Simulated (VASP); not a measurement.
# Al2Ru (I4/mmm) in VASP: notebook

One crystal, Al2Ru, is run at these levels: PBE; tasks: single point.

Program: VASP 6.6.1. These are calculated values, not measurements. Logs are shortened: lines on timing, memory, paths and dates and some standing lists are left out, and cuts for length are marked.

### 1 The structure

Symmetry: I4/mmm, No. 139, tetragonal system. The conventional cell has a = 3.121 Å, b = 3.121 Å, c = 8.444 Å, α = 90.00°, β = 90.00°, γ = 90.00°. Ru (site symmetry 4/mmm) is surrounded by 10 Al at 2.58 to 2.88 Å. Al (site symmetry 4mm) is surrounded by 5 Ru at 2.58 to 2.88 Å and 5 Al at 2.69 Å.

The cell comes from a database or a generator and needn't be the stable form of this composition.

### 2 Single point, PBE

The input, INCAR:

```
PREC = Accurate
ENCUT = 550
EDIFF = 1E-6
ISMEAR = 1
SIGMA = 0.1
LREAL = F
LASPH = T
NELM = 100
ALGO = Normal
ISIF = 2
LWAVE = F
LCHARG = F
GGA = PE
ADDGRID = F
```

The input, KPOINTS:

```
regular mesh
0
Gamma
  9 9 9
```

The input, POSCAR:

```
Al2Ru
1.0
   -1.5604216200      1.5604216200      4.2218055900
    1.5604216200     -1.5604216200      4.2218055900
    1.5604216200      1.5604216200     -4.2218055900
Ru Al
1 2
Direct
    0.0000000000      0.0000000000      0.0000000000
    0.3407978100      0.3407978100      0.0000000000
    0.6592021900      0.6592021900      0.0000000000
```

Potentials or basis: VASP PAW PBE potentials, release 64 (Ru_pv, Al).

Started as:

```
cat potpaw_PBE.64/Ru_pv/POTCAR potpaw_PBE.64/Al/POTCAR > POTCAR
mpirun -np 1 vasp_std > vasp.out
```

OUTCAR:

```text
PREC = Accurate
   ENCUT = 550
   EDIFF = 1E-6
   ISMEAR = 1
   LREAL = F
   LASPH = T
   NELM = 100
   ISIF = 2
   GGA = PE

 Found     75 irreducible k-points:

 Following reciprocal coordinates:
            Coordinates               Weight
  0.000000  0.000000  0.000000      1.000000
  0.111111  0.000000 -0.000000      8.000000
  0.222222  0.000000 -0.000000      8.000000
  0.333333  0.000000 -0.000000      8.000000
  0.444444  0.000000 -0.000000      8.000000
  0.111111  0.111111 -0.000000      8.000000
   k-points           NKPTS =     75   k-points in BZ     NKDIM =     75   number of bands    NBANDS=     14
   number of dos      NEDOS =    301   number of ions     NIONS =      3
   total plane-waves  NPLWV =  46656
   dimension x,y,z NGX =    36 NGY =   36 NGZ =   36
   dimension x,y,z NGXF=    72 NGYF=   72 NGZF=   72
   ions per type =               1   2
   NGX,Y,Z   is equivalent  to a cutoff of  12.56, 12.56, 12.56 a.u.
   NGXF,Y,Z  is equivalent  to a cutoff of  25.13, 25.13, 25.13 a.u.
 SYSTEM =  unknown system
   PREC   = accura    normal or accurate (medium, high low for compatibility)
   ISTART =      0    job   : 0-new  1-cont  2-samecut
   ICHARG =      2    charge: 1-file 2-atom 10-const
   ISPIN  =      1    spin polarized calculation?
   LNONCOLLINEAR =      F non collinear calculations
   LSORBIT =      F    spin-orbit coupling
   LASPH  =      T    aspherical Exc in radial PAW
   ENCUT  =  550.0 eV  40.42 Ry    6.36 a.u.   9.11  9.11  9.11*2*pi/ulx,y,z
   NELM   =    100;   NELMIN=  2; NELMDL= -5     # of ELM steps
   EDIFF  = 0.1E-05   stopping-criterion for ELM
   LREAL  =      F    real-space projection
   EDIFFG = 0.1E-04   stopping-criterion for IOM
   NSW    =      0    number of steps for IOM
   IBRION =     -1    ionic relax: 0-MD 1-quasi-New 2-CG
   NFREE  =      0    steps in history (QN), initial steepest desc. (CG)
   ISIF   =      2    stress and relaxation
   ISYM   =      2    0-nonsym 1-usesym 2-fastsym
   POTIM  = 0.5000    time-step for ionic-motion
   TEBEG  =    0.0;   TEEND  =   0.0 temperature during run
   PSTRESS=    0.0 pullay stress
   NELECT =      20.0000    total number of electrons
   NUPDOWN=      -1.0000    fix difference up-down
   EMIN   =  10.00;   EMAX   =-10.00  energy-range for DOS
   EFERMI =   0.00;   METHOD = LEGACY
   ISMEAR =     1;   SIGMA  =   0.10  broadening in eV -4-tet -1-fermi 0-gaus
   EFERMI_NEDOS =   21; number of points for ismear=-14 and -15
   IALGO  =     38    algorithm
   IMIX   =      4    mixing-type and parameters
     AMIX     =   0.40;   BMIX     =  1.00
     AMIX_MAG =   1.60;   BMIX_MAG =  1.00
  volume/ion in A,a.u.               =      13.71        92.49
  Fermi-wavevector in a.u.,A,eV,Ry     =   1.287471  2.432967 22.552766  1.657582
  Thomas-Fermi vector in A             =   2.419483
   LORBIT       =      0    0 simple, 1 ext, 2 COOP (PROOUT), +10 PAW based schemes
   GGA     = PE    functional components
   LHFCALC =     F    Hartree Fock is set to
   AEXX    =    0.0000 exact exchange contribution
   IVDW    =     0    specifies the selected vdW correction
   LEPSILON=     F    determine dielectric tensor
   LRPA    =     F    only Hartree local field effects (RPA)
 non-spin polarized calculation
 Methfessel and Paxton  Order N= 1 SIGMA  =   0.10
  energy-cutoff  :      550.00
  volume of cell :       41.12
 maximum number of plane-waves:      1222
   NGX = 19   NGY = 19   NGZ = 19

 number of electron      19.9999999 magnetization

 Free energy of the ion-electron system (eV)
  ---------------------------------------------------
  ext. energy  EPLUGINS =         0.00000000
  ---------------------------------------------------
  free energy    TOTEN  =       -18.70431865 eV

  energy without entropy =      -18.70460210  energy(sigma->0) =      -18.70441314

 E-fermi :  10.6780     XC(G=0): -11.9214

 val. band max:       10.6664456444   @ k =  -0.4444  -0.4444   0.1111
 cond. band min:      10.7438212099   @ k =  -0.3333   0.3333   0.3333
 fundamental gap:      0.0773755655
 Fermi energy:        10.6780385042

 k-point     1 :       0.0000    0.0000    0.0000
  band No.  band energies     occupation
      1     -32.0116      2.00000
      2     -32.0116      2.00000
      3     -31.9346      2.00000
      4      -0.3037      2.00000
      5       5.2019      2.00000
      6       6.8274      2.00000
      7       8.6279      2.00000
      8       8.6279      2.00000
      9       8.6388      2.00000
     10       9.6552      2.00000
     11      13.0194      0.00000
     12      15.2905      0.00000
     13      16.7606      0.00000
     14      16.7606      0.00000

 k-point     2 :       0.1111    0.0000   -0.0000
  band No.  band energies     occupation
      1     -32.0272      2.00000
      2     -32.0102      2.00000
      3     -31.9332      2.00000
      4      -0.0729      2.00000
      5       5.3029      2.00000
      6       6.9025      2.00000
      7       7.7525      2.00000
      8       8.6882      2.00000
      9       9.2967      2.00000
     10       9.4148      2.00000
     11      13.0906      0.00000
     12      14.3532      0.00000
     13      15.8408      0.00000
     14      16.5373      0.00000
[... 37 lines left out ...]
      1     -32.1399      2.00000
      2     -32.0003      2.00000
      3     -31.9223      2.00000
      4       2.9915      2.00000
      5       4.4930      2.00000
      6       6.0845      2.00000
      7       7.5330      2.00000
      8       8.0490      2.00000
      9       8.1038      2.00000
     10       9.1768      2.00000
     11      11.2626     -0.00000
     12      13.7066      0.00000
     13      15.5992      0.00000
     14      17.4919      0.00000

 k-point     6 :       0.1111    0.1111   -0.0000
  band No.  band energies     occupation
      1     -32.0263      2.00000
      2     -32.0253      2.00000
      3     -31.9318      2.00000
      4       0.2086      2.00000
      5       5.2481      2.00000
      6       6.9716      2.00000
      7       7.7611      2.00000
      8       8.1988      2.00000
      9       9.1455      2.00000
     10       9.6323      2.00000
     11      13.4861      0.00000
     12      14.0544      0.00000
     13      14.7239      0.00000
     14      16.4741      0.00000

 [... further k-points ...]

------------------------ aborting loop because EDIFF is reached ----------------------------------------

  FORCE on cell =-STRESS in cart. coord.  units (eV):
  Direction    XX          YY          ZZ          XY          YZ          ZX
  --------------------------------------------------------------------------------------
  -------------------------------------------------------------------------------------
  Total        1.1054665      1.1054665      0.8272842      0.0000000     -0.0000000      0.0000000
  in kB       43.0738820     43.0738820     32.2346674      0.0000000     -0.0000000      0.0000000
  external PRESSURE =      39.4608104 kB  Pullay stress =       0.0000000 kB

 VOLUME and BASIS-vectors are now :
 -----------------------------------------------------------------------------
  energy-cutoff  :      550.00
  volume of cell :       41.12
      direct lattice vectors                 reciprocal lattice vectors
    -1.560421620  1.560421620  4.221805590     0.000000000  0.320426219  0.118432739
     1.560421620 -1.560421620  4.221805590     0.320426219  0.000000000  0.118432739
     1.560421620  1.560421620 -4.221805590     0.320426219  0.320426219  0.000000000

 POSITION                                       TOTAL-FORCE (eV/Angst)
 -----------------------------------------------------------------------------------
      0.00000      0.00000      0.00000        -0.000000     -0.000000      0.000000
      0.00000      0.00000      2.87756         0.000000      0.000000     -0.046989
      0.00000      0.00000      5.56605         0.000000      0.000000      0.046989
 -----------------------------------------------------------------------------------
    total drift:                                0.000000     -0.000000      0.000000

  FREE ENERGIE OF THE ION-ELECTRON SYSTEM (eV)
  ---------------------------------------------------
  free  energy   TOTEN  =       -18.7043186536 eV

  energy  without entropy=      -18.7046021011  energy(sigma->0) =      -18.70441314
```

stdout:

```text
POSCAR found type information on POSCAR RuAl
 POSCAR found :  2 types and       3 ions
 scaLAPACK will be used
 LDA part: xc-table for (Slater+PW92), standard interpolation
 POSCAR, INCAR and KPOINTS ok, starting setup
 FFT: planning ... GRIDC
 FFT: planning ... GRID_SOFT
 FFT: planning ... GRID
 WAVECAR not read
 entering main loop
```

It took 31 s on 1 thread of Intel Xeon 6975P-C (Granite Rapids), shared host; peak memory 0.23 GiB.

These settings aren't checked as converged: the numbers below hold their error.

Results:

| Property | Result |
| --- | --- |
| Free energy | -18.7043 eV |
| Pressure | 3.9 GPa |
| Largest force | 0.047 eV/Å |
| Band gap on the k mesh | none (metal or under the smearing width) |

### 3 Single point, PBE

Edit INCAR of step 2 so:

```diff
@@ -1,2 +1,2 @@
-PREC = Accurate
+PREC = Low
 ENCUT = 550
```

KPOINTS is that of step 2.

POSCAR is that of step 2.

Potentials or basis: VASP PAW PBE potentials, release 64 (Ru_pv, Al).

Started as:

```
cat potpaw_PBE.64/Ru_pv/POTCAR potpaw_PBE.64/Al/POTCAR > POTCAR
mpirun -np 1 vasp_std > vasp.out
```

Wall time 17 s (1 thread of Intel Xeon 6975P-C (Granite Rapids), shared host); peak memory 0.15 GiB.

The run converged, but some of its settings lie outside the range that counts as converged, so its numbers aren't taken as properties of the crystal.

Results:

| Quantity | Value |
| --- | --- |
| Free energy | -18.7042 eV |
| Pressure | 4.0 GPa |
| Largest force | 0.044 eV/Å |
| Band gap on the k mesh | none (metal or under the smearing width) |

### 4 Single point, PBE

Edit INCAR of step 3 so:

```diff
@@ -1,2 +1,2 @@
-PREC = Low
+PREC = Normal
 ENCUT = 550
```

KPOINTS is that of step 3.

POSCAR is that of step 3.

Started as:

```
cat potpaw_PBE.64/Ru_pv/POTCAR potpaw_PBE.64/Al/POTCAR > POTCAR
mpirun -np 1 vasp_std > vasp.out
```

Run time: 20 s. Hardware: 1 thread of Intel Xeon 6975P-C (Granite Rapids), shared host; peak memory 0.18 GiB.

These settings aren't checked as converged: the numbers below hold their error.

Results:

```yaml
Free_energy: -18.7043 eV
Pressure: 3.9 GPa
Largest_force: 0.047 eV/Å
Band_gap_on_the_k_mesh: none (metal or under the smearing width)
```

### 5 Single point, PBE

Edit INCAR of step 4 so:

```diff
@@ -1,2 +1,2 @@
-PREC = Normal
+PREC = Accurate
 ENCUT = 550
@@ -5,3 +5,3 @@
 SIGMA = 0.1
-LREAL = F
+LREAL = Auto
 LASPH = T
```

KPOINTS is that of step 4.

POSCAR is that of step 4.

Started as:

```
cat potpaw_PBE.64/Ru_pv/POTCAR potpaw_PBE.64/Al/POTCAR > POTCAR
mpirun -np 1 vasp_std > vasp.out
```

It took 86 s on 1 thread of Intel Xeon 6975P-C (Granite Rapids), shared host; peak memory 0.21 GiB.

These settings aren't checked as converged: the numbers below hold their error.

Results:

| Property | Result |
| --- | --- |
| Free energy | -18.7052 eV |
| Pressure | 4.0 GPa |
| Largest force | 0.047 eV/Å |
| Band gap on the k mesh | none (metal or under the smearing width) |

### 6 Single point, PBE

Edit INCAR of step 5 so:

```diff
@@ -2,6 +2,6 @@
 ENCUT = 550
-EDIFF = 1E-6
+EDIFF = 1E-4
 ISMEAR = 1
 SIGMA = 0.1
-LREAL = Auto
+LREAL = F
 LASPH = T
```

KPOINTS is that of step 5.

POSCAR is that of step 5.

Potentials or basis: VASP PAW PBE potentials, release 64 (Ru_pv, Al).

Started as:

```
cat potpaw_PBE.64/Ru_pv/POTCAR potpaw_PBE.64/Al/POTCAR > POTCAR
mpirun -np 1 vasp_std > vasp.out
```

Run time: 28 s. Hardware: 1 thread of Intel Xeon 6975P-C (Granite Rapids), shared host; peak memory 0.23 GiB.

The run converged, but some of its settings lie outside the range that counts as converged, so its numbers aren't taken as properties of the crystal.

What came out:

```
Free energy            : -18.7043 eV
Pressure               : 4.2 GPa
Largest force          : 0.045 eV/Å
Band gap on the k mesh : none (metal or under the smearing width)
```

### 7 The reference run

An earlier run on the cell as given: functional PBE; potentials or basis VASP PAW PBE potentials, release 64 (Ru_pv, Al); cutoff 520 eV; k mesh 12 × 12 × 12; occupations fermi-dirac, width 0.05 eV; no spin polarisation.

* Pressure: 3.9 GPa
* Largest force: 0.055 eV/Å
* Band gap on the k mesh: none (metal or under the smearing width)
